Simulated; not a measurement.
## YB2: checking dH/dP = V

Theory: DFT PBEsol, scalar-relativistic, plane waves, PAW. Run with 420 eV cutoff, 15×15×12 k-mesh, Gaussian smearing of 0.10 eV, no spin polarisation.

Starting point, cell and atoms relaxed:

```yaml
crystal:
  lattice:
    - [3.27252, 0.00000, 0.00000]
    - [-1.63626, 2.83408, 0.00000]
    - [0.00000, 0.00000, 3.82579]
  atoms:
    - { symbol: Y, position: [0.00000, 0.00000, 0.00000] }
    - { symbol: B, position: [0.33333, 0.66667, 0.50000] }
    - { symbol: B, position: [0.66667, 0.33333, 0.50000] }
```

Cell and atoms were relaxed at each target pressure within the start's symmetry (P6/mmm), at zero temperature; other phases can be more stable under pressure. H = E + PV with P the target; E is the free energy at the smearing used, whose derivative the pressure is, per atom and counted from zero pressure.

```tsv
P (GPa)	V (Å³/atom)	E − E0 (meV)	H − H0 (meV)
0	11.828	0.0	0.0
3	11.629	1.8	219.6
8	11.332	11.9	577.7
15	10.966	38.0	1064.7
30	10.300	130.5	2059.1
60	9.321	399.1	3889.6
```

Thermodynamics gives dH/dP = V along a relaxed path. Integrate V over P by the trapezoid rule and compare with the computed enthalpies.

With 1 eV/Å³ = 160.22 GPa, each step adds the mean volume times ΔP / 160.22:
```tsv
P (GPa)	∫V dP (meV)	H − H0 (meV)	difference (meV)
3	219.6	219.6	0.0
8	577.9	577.7	0.1
15	1065.0	1064.7	0.3
30	2060.5	2059.1	1.4
60	3897.4	3889.6	7.8
```

V(P) curves upward, so the trapezoid rule runs high; integrating a smooth curve through the same points puts that excess at about 8.0 meV at 60 GPa, against the 7.8 meV found.

At 60 GPa, how much of the enthalpy change is stored energy and how much is the PV term?

E rises by 399 meV/atom and PV is 60 × 9.321 / 160.22 = 3490 meV/atom, so PV makes 90 % of ΔH. So between rival structures at high pressure a small difference in volume can outweigh the difference in energy: 1 % of this volume is worth 34.9 meV/atom at this pressure.

What bulk modulus do the lowest pressures give?

From the pressures that the runs reached, -3.00 GPa (12.041 Å³) and 3.00 GPa (11.629 Å³), B = −ΔP/Δln V = 6.00 / 0.0348 = 172 GPa, a mean over that range.

Run times: 7 of the runs behind this (inputs of 3 atoms) took 32 to 49 s of wall time each (median 38 s), on one thread (processor not recorded). Of these: PBEsol cell relaxation, 32 s. The program was a development build.
